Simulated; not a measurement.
MnH2O2 (Pyrochroite):

```
Mn O H
1.0
     3.25000    0.00000    0.00000
    -1.62500    2.81458    0.00000
     0.00000    0.00000    4.48000
Mn O H
1 2 2
Direct
  0.00000 0.00000 0.00000
  0.66667 0.33333 0.77400
  0.33333 0.66667 0.22600
  0.66667 0.33333 0.55400
  0.33333 0.66667 0.44600
```

Base run:

| Quantity | Value |
| --- | --- |
| Program | unnamed code |
| Functional | PBE |
| Potentials or basis | built-in PAW |
| Cutoff | 420 eV (not typed: the program's choice for these potentials) |
| k mesh | 9 × 9 × 6 |
| Occupations | fermi-dirac, width 0.05 eV |
| Spin | collinear spin, random start |
| Starting moments | [3.06, 0.0, 0.0, 0.0, 0.0] μB |

Its results: band gap on the k mesh 0.28 eV, indirect (least direct gap 0.46 eV); pressure 10.9 GPa; largest force 1.323 eV/Å.

Problem. The run is repeated on the same cell with these changes: spin from collinear spin, random start to no spin polarisation. What comes out?

Solution. Band gap on the k mesh none (metal or under the smearing width); pressure -12.6 GPa; largest force 0.506 eV/Å.

Caveats: odd divisions of the mesh miss points on the zone boundary, where band edges often lie, so the gap on the mesh can be too wide (some runs); a cell with one magnetic atom can't hold antiferromagnetic order, which such compounds often take (some runs); forces of over 1 eV/Å show positions far from the minimum, so gaps and moduli don't describe the material at rest (some runs); an odd number of electrons without spin polarisation forces a metal (some runs); a magnetic or distorted state may lie lower (some runs); semilocal functionals often make such compounds metallic where correlation or magnetic order opens a gap, which also shifts bond lengths (some runs).

A k mesh can miss the band edges.

Of two timed runs behind this (PBE single point; inputs of 5 atoms), the shorter took 2.1 s of wall time and the longer 5.4 s, on 2 threads of Arm Neoverse V1. Launch command: `dft run input.yaml --threads 2 --pin off --max-ram 5632MiB --backend cpu --events-out ev --progress --plain --runs-dir out`. The hosts were shared, so the times are rough. The program was a development build.
